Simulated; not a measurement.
The system is MnAu.

```
CELL_PARAMETERS angstrom
3.18872 0.00000 0.00000
0.00000 3.18872 0.00000
0.00000 0.00000 3.30986
ATOMIC_POSITIONS crystal
Au 0.00000 0.00000 0.00000
Mn 0.50000 0.50000 0.50000
```

The cell comes from a database or a generator and needn't be the stable form of this composition.

Base run:

```yaml
Program: an electronic-structure code
Functional: PBE
Potentials_or_basis: built-in PAW
Cutoff: "420 eV (not typed: the program's choice for these potentials)"
k_mesh: 7 × 7 × 7
Occupations: fermi-dirac, width 0.05 eV
Spin: collinear spin, ferromagnetic start
Starting_moments: "[0.0, 8.0] μB"
Fixed_moment: 8 μB
```

Its results: pressure 52.8 GPa; site moments Au +1.44; Mn +5.14 μB.

Problem. The run is repeated on the same cell with these changes: fixed moment from 8 μB to 3 μB; moments at the start from [0.0, 8.0] to [0.0, 3.0]. What comes out?

Solution. Pressure -8.7 GPa; site moments Au -0.06; Mn +3.15 μB.

Caveats: the total moment is fixed, so each spin has its own Fermi level; the thresholds are loose for stress; the pressure on the cell as given is tens of GPa (some runs).

Run times: of two timed runs behind this (PBE single point; inputs of 2 atoms), the shorter took 2.2 s of wall time and the longer 2.5 s, on 2 threads of Arm Neoverse V2. The hosts were shared, so the times are rough. The program was a development build.
